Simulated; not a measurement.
Computed with an electronic-structure code, DFT PBE, scalar-relativistic, plane waves, PAW. Settings: cutoff 420 eV, Γ-centred meshes no coarser than 0.19 Å⁻¹ for metals and 0.3 Å⁻¹ for insulators (2π included), Gaussian smearing.

These are static lattice energies at zero pressure. Larger cells and other orderings weren't all tried, so the list isn't exhaustive. The k mesh leaves about 4 meV/atom of noise in metals. Spin–orbit coupling is left out. No run is spin-polarised.

6 distinct structures were compared, and only named types are asked about.

Task: Which is lower for HfZn2, the Ni2In or the cubic Laves (C15) structure, and by how much?

Result: The cubic Laves (C15) structure, by 87 meV/atom. It takes 16.5 Å³/atom against 16.9.

Task: Which is lower for HfZn2, the fluorite or the Ni2In structure, and by how much?

Result: The Ni2In structure, by 538 meV/atom. It takes 16.9 Å³/atom against 20.8.

Task: Which is lower for HfZn2, the fluorite or the cubic Laves (C15) structure, and by how much?

Result: The cubic Laves (C15) structure, by 625 meV/atom. It takes 16.5 Å³/atom against 20.8.

Time and hardware: 9 of the runs behind this (PBE cell relaxation; inputs of 2 to 6 atoms) took 14 s to 8.2 min of wall time each (median 60 s), on 1 to 8 threads of various Arm Neoverse and Intel Xeon processors (where recorded). Some hosts were shared, and the program was a development build.
